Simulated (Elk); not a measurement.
## KCl (Sylvite) under changes of volume

One of the cells (31.151 Å³/atom); the others are scaled copies at fixed shape and fractional positions:

```
K Cl
1.0
     0.00000    3.14647    3.14647
     3.14647    0.00000    3.14647
     3.14647    3.14647    0.00000
K Cl
1 1
Direct
  0.00000 0.00000 0.00000
  0.50000 0.50000 0.50000
```

| Item | Value |
| --- | --- |
| Program | Elk 11.2.3 (patched build) |
| Functional | LDA |
| Potentials or basis | APW+lo converged |
| rgkmax | 10 |
| k mesh | 7 × 7 × 7 |
| Occupations | fermi-dirac, width 0.05 eV |
| Spin | no spin polarisation |

| volume (Å³/atom) | energy over the lowest point (meV/atom) | gap on the mesh (eV) |
| --- | --- | --- |
| 29.282 | 0.00 | 4.95 |
| 29.905 | 4.41 | 4.88 |
| 30.528 | 10.24 | 4.81 |
| 31.151 | 17.29 | 4.74 |
| 31.774 | 25.42 | 4.68 |
| 32.397 | ? | ? |
| 33.020 | 44.33 | 4.56 |

Task: What does the run at 32.397 Å³/atom give?

Result: Energy over the lowest point 34.47 meV/atom; gap on the mesh 4.62 eV.

Worked out: A Birch-Murnaghan fit of order 3 (a polynomial in V^(-2/3)) to the other rows has no minimum within the range. It gives 34.47 meV/atom at 32.397 Å³/atom, against the run's 34.47. A straight line through the other rows of the gap, of slope -3.26 eV per unit of ln V (its deformation potential), gives 4.62 eV, against the run's 4.62.

Energies are extrapolated to zero smearing.

Caveats: an odd mesh through Γ misses points on the zone boundary, where band edges often lie (some runs).

Run times: 7 timed runs behind this (LDA equation of state; inputs of 2 atoms) took 17 to 20 s of wall time each (median 19 s), on 4 threads of Intel Xeon Platinum 8488C (Sapphire Rapids). Launch command: `OMP_NUM_THREADS=4 elk`. The hosts were shared, so the times are rough.
